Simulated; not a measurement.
What moves the field gradients of LiYB₄H₁₆?

Cell of run 1: a computed structure from the Materials Project (it need not be an observed phase), taken as it stands.

Space group P-42c (No. 112); a = 6.1273, c = 12.2127 Å.

```csv
site,Wyckoff,site symmetry,x,y,z
Li,2a,222.,0.0000,0.0000,0.7500
Y,2c,222.,0.5000,0.5000,0.7500
B,8n,1,0.7427,0.7472,0.8554
H13,8n,1,0.5547,0.8187,0.8471
H21,8n,1,0.8103,0.7159,0.7605
H29,8n,1,0.7349,0.5640,0.8983
H37,8n,1,0.8582,0.8707,0.9059
```

One atom of each set is listed.

All runs are DFT with the program (plane waves and PAW, scalar-relativistic unless spin–orbit coupling is named, Γ-centred meshes, Fermi–Dirac smearing where given) in this cell.

Run 1: PBE, atoms as given; 420 eV, 5×5×3 k-points, smearing 0.02 eV.
Run 2: r2SCAN, atoms as given; 500 eV, 5×5×3 k-points, smearing 0.02 eV.
Run 3: PBE, gradients read without the response of the cores, atoms as given; 420 eV, 5×5×3 k-points, smearing 0.02 eV.

```csv
run,Y V_zz (η),B V_zz (η),H13 V_zz (η)
1,3.21 (0.82),-0.74 (0.63),1.59 (0.19)
2,?,?,?
3,3.13 (0.81),-0.76 (0.65),1.59 (0.19)
```

V_zz in 10²¹ V/m²; 3 of the 7 sets of like atoms are followed.

Task: Estimate the row of run 2.

Result: Y: 3.15 (0.82); B: -0.78 (0.60); H13: 1.58 (0.20). It lies nearest to run 3, from whose tensors on these sites it differs by 0.04 at most (largest principal value of the difference, on Y). Taken one at a time, the response of the cores moves the tensors on these sites by up to 0.09 (largest principal value of the change, on Y), the functional (r2SCAN with its higher cutoff) by 0.06 (Y).

Without spin–orbit coupling (the program notes it for Y) the gradients can shift by some per cent, and by up to a factor of two, as the program warns. The lattice is static: at room temperature BH₄ may turn and average the couplings of its hydrogen.

Time and hardware: 3 timed runs behind this (inputs of 44 atoms) needed 74 s to 2.3 min of wall time each, on one thread of Arm Neoverse V1. Launch command: `dft run input.yaml --threads 1 --pin off --max-ram 2560MiB --backend cpu --events-out ev --progress --plain --runs-dir out`. The hosts were shared, and the program was a development build.
